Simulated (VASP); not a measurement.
# HgS (F-43m) in VASP: settings compared, part 2 of 2

VASP 6.6.1.

**4. Elastic constants, PBEsol**

The input, POSCAR:

```
HgS
1.0
    0.0000000000      2.9258500000      2.9258500000
    2.9258500000      0.0000000000      2.9258500000
    2.9258500000      2.9258500000      0.0000000000
Hg S
1 1
Direct
    0.0000000000      0.0000000000      0.0000000000
    0.7500000000      0.7500000000      0.7500000000
```

The input, INCAR.step1:

```
SYSTEM = HgS
ALGO = Normal
EDIFF = 1E-8
EDIFFG = -0.002
ENCUT = 600
GGA = PS
IBRION = 2
ISIF = 3
ISMEAR = -1
LASPH = .TRUE.
LCHARG = .FALSE.
LREAL = .FALSE.
LWAVE = .FALSE.
NELM = 100
NSW = 40
PREC = Accurate
SIGMA = 0.05
```

The input, INCAR.step2:

```
SYSTEM = HgS
ALGO = Normal
EDIFF = 1E-8
ENCUT = 600
GGA = PS
IBRION = 6
ISIF = 3
ISMEAR = -1
LASPH = .TRUE.
LCHARG = .FALSE.
LREAL = .FALSE.
LWAVE = .FALSE.
NELM = 100
NFREE = 2
NSW = 1
POTIM = 0.015
PREC = Accurate
SIGMA = 0.05
```

The input, KPOINTS:

```
k-points
0
G
  6 6 6
  0 0 0
```

Potentials or basis: VASP PAW PBE potentials, release 64 (Hg, S).

Command:

```bash
$ cat potpaw_PBE.64/Hg/POTCAR potpaw_PBE.64/S/POTCAR > POTCAR
$ cp INCAR.step1 INCAR
$ mpirun -np 1 vasp_std > vasp.out
$ cp CONTCAR POSCAR
$ cp INCAR.step2 INCAR
$ mpirun -np 1 vasp_std > vasp.out
```

OUTCAR:

```text
SYSTEM = HgS
   EDIFF = 1E-8
   ENCUT = 600
   GGA = PS
   IBRION = 6
   ISIF = 3
   ISMEAR = -1
   LASPH = .TRUE.
   LREAL = .FALSE.
   NELM = 100
   NFREE = 2
   NSW = 1
   POTIM = 0.015
   PREC = Accurate

 ion  position               nearest neighbor table
   1  0.000  0.000  0.000-   2 2.55   2 2.55   2 2.55   2 2.55
   2  0.750  0.750  0.750-   1 2.55   1 2.55   1 2.55   1 2.55

  LATTYP: Found a face centered cubic cell.
 ALAT       =     5.8903531500

  Lattice vectors:

 A1 = (   0.0000000000,   2.9451765750,   2.9451765750)
 A2 = (   2.9451765750,   0.0000000000,   2.9451765750)
 A3 = (   2.9451765750,   2.9451765750,   0.0000000000)

Analysis of symmetry for initial positions (statically):
=====================================================================
 Subroutine PRICEL returns:
 Original cell was already a primitive cell.

 Routine SETGRP: Setting up the symmetry group for a
 face centered cubic supercell.

 Subroutine GETGRP returns: Found 24 space group operations
 (whereof 24 operations were pure point group operations)
 out of a pool of 48 trial point group operations.

The static configuration has the point symmetry T_d .

Analysis of symmetry for dynamics (positions and initial velocities):
[... 743 lines left out ...]
  -------------------------------------------------------------------------------------
  Total        0.0024269      0.0045256      0.0045256      0.0000000     -0.0709751      0.0000000
  in kB        0.0761013      0.1419136      0.1419136      0.0000000     -2.2256282      0.0000000
  external PRESSURE =       0.1199762 kB  Pullay stress =       0.0000000 kB
[... 17 lines left out ...]
  FREE ENERGIE OF THE ION-ELECTRON SYSTEM (eV)
  ---------------------------------------------------
  free  energy   TOTEN  =        -5.2729367997 eV

  energy  without entropy=       -5.2719116642  energy(sigma->0) =       -5.27242423

 INTERNAL STRAIN TENSORS FROM STRAINED CELLS
 ============================================

 INTERNAL STRAIN TENSOR FOR ION    1 for displacements in x,y,z  (eV/Angst):
          X           Y           Z          XY          YZ          ZX
  --------------------------------------------------------------------------------
  x    -0.00000     0.00000    -0.00000     0.00000    -4.74353     0.00000
  y    -0.00000    -0.00000    -0.00000     0.00000    -0.00000    -4.74353
  z    -0.00000     0.00000     0.00000    -4.74428    -0.00000    -0.00000

 INTERNAL STRAIN TENSORS FROM DISPLACED ATOMS
 ============================================

 INTERNAL STRAIN TENSOR FOR ION    1 for displacements in x,y,z  (eV/Angst):
          X           Y           Z          XY          YZ          ZX
  --------------------------------------------------------------------------------
  x     0.00000     0.00000     0.00000     0.00000    -4.73302     0.00000
  y     0.00000     0.00000     0.00000     0.00000     0.00000    -4.73302
  z     0.00000     0.00000     0.00000    -4.73302     0.00000     0.00000

 INTERNAL STRAIN TENSOR FOR ION    2 for displacements in x,y,z  (eV/Angst):
          X           Y           Z          XY          YZ          ZX
  --------------------------------------------------------------------------------
  x     0.00000    -0.00000    -0.00000     0.00000     4.72973     0.00000
  y    -0.00000    -0.00000    -0.00000     0.00000     0.00000     4.72973
  z    -0.00000    -0.00000     0.00000     4.72973     0.00000     0.00000

 Eigenvectors and eigenvalues of the dynamical matrix
 ----------------------------------------------------

   1 f  =    5.127504 THz    32.217055 2PiTHz  171.035108 cm-1    21.205641 meV
             X         Y         Z           dx          dy          dz
      0.000000  0.000000  0.000000     0.000000    0.371073    0.000000
      4.417765  4.417765  4.417765     0.000000   -0.928604    0.000000
[... 21 lines left out ...]
   6 f/i=    0.000970 THz     0.006093 2PiTHz    0.032346 cm-1     0.004010 meV
             X         Y         Z           dx          dy          dz
      0.000000  0.000000  0.000000     0.000000   -0.928604    0.000000
      4.417765  4.417765  4.417765     0.000000   -0.371073    0.000000

--------------------------------------------------------------------------------------------------------

 ELASTIC MODULI CONTR FROM IONIC RELAXATION (kBar)
 Direction    XX          YY          ZZ          XY          YZ          ZX
 --------------------------------------------------------------------------------
 XX          -0.0000     -0.0000     -0.0000      0.0000      0.0000      0.0000
 YY          -0.0000     -0.0000     -0.0000      0.0000      0.0000      0.0000
 ZZ          -0.0000     -0.0000     -0.0000      0.0000      0.0000      0.0000
 XY           0.0000      0.0000      0.0000   -236.1255      0.0000      0.0000
 YZ           0.0000      0.0000      0.0000      0.0000   -236.1255      0.0000
 ZX           0.0000      0.0000      0.0000      0.0000      0.0000   -236.1255
 --------------------------------------------------------------------------------

 TOTAL ELASTIC MODULI (kBar)
 Direction    XX          YY          ZZ          XY          YZ          ZX
 --------------------------------------------------------------------------------
 XX         705.7125    547.7657    547.7657      0.0000     -0.0000      0.0000
 YY         547.7657    705.7125    547.7657      0.0000      0.0000      0.0000
 ZZ         547.7657    547.7657    705.7125     -0.0000      0.0000      0.0000
 XY           0.0000      0.0000     -0.0000    243.5202      0.0000      0.0000
 YZ          -0.0000      0.0000      0.0000      0.0000    243.5202      0.0000
 ZX           0.0000      0.0000      0.0000      0.0000      0.0000    243.5202
 --------------------------------------------------------------------------------
```

OSZICAR.step1:

```text
N       E                     dE             d eps       ncg     rms          rms(c)
DAV:   1     0.127953169005E+03    0.12795E+03   -0.96440E+03   416   0.141E+03
DAV:   2     0.775679161895E-01   -0.12788E+03   -0.12075E+03   466   0.309E+02
DAV:   3    -0.563803750751E+01   -0.57156E+01   -0.56863E+01   506   0.656E+01
[... 35 lines left out ...]
DAV:   7    -0.527314905133E+01   -0.24998E-06   -0.16576E-07   496   0.345E-03    0.615E-03
DAV:   8    -0.527314934924E+01   -0.29791E-06   -0.36954E-07   436   0.865E-03    0.121E-03
DAV:   9    -0.527314933289E+01    0.16350E-07   -0.16118E-08   338   0.136E-03    0.512E-04
DAV:  10    -0.527314931732E+01    0.15569E-07   -0.10134E-08   283   0.159E-03    0.262E-04
DAV:  11    -0.527314932248E+01   -0.51607E-08   -0.62316E-10   208   0.332E-04
   3 F= -.52731493E+01 E0= -.52726364E+01  d E =-.381967E-02
```

Results:

* Relaxed volume: 25.55 Å³/atom
* Relaxed cell: a = 4.165 Å, b = 4.165 Å, c = 4.165 Å, α = 60.00°, β = 60.00°, γ = 60.00°
* Space group after relaxing (to 0.05 Å): F-43m (No. 216)
* Elastic constants C11, C12, C44: 71, 55, 24 GPa
* Voigt bulk modulus: 60 GPa
* Highest phonon frequency at Γ, LO-TO splitting left out: 171 cm⁻¹

Step by step:
```csv
step,energy change (eV),largest force (eV/Å),pressure (GPa),volume (Å³)
1,0.0000,0.0000,1.25,50.09
2,-0.0032,0.0000,-0.49,51.52
3,-0.0038,0.0000,0.00,51.09
```

Final structure:
```
CELL_PARAMETERS angstrom
0.00000 2.94518 2.94518
2.94518 0.00000 2.94518
2.94518 2.94518 0.00000
ATOMIC_POSITIONS crystal
Hg 0.00000 0.00000 0.00000
S 0.75000 0.75000 0.75000
```

Phonon frequencies in cm⁻¹ (negative: imaginary):
```csv
q point,frequencies
"(0.000, 0.000, 0.000)",0 0 0 171 171 171
```

Elastic tensor in Voigt notation (GPa, in the Cartesian axes of the cell as first typed):
```
71 55 55  0  0  0
55 71 55  0  0  0
55 55 71  0  0  0
 0  0  0 24  0  0
 0  0  0  0 24  0
 0  0  0  0  0 24
```

Clamped-ion elastic tensor (GPa):
```
71 55 55  0  0  0
55 71 55  0  0  0
55 55 71  0  0  0
 0  0  0 48  0  0
 0  0  0  0 48  0
 0  0  0  0  0 48
```

Caveat: the PAW data sets were made with another functional, which shifts forces and pressure a little.
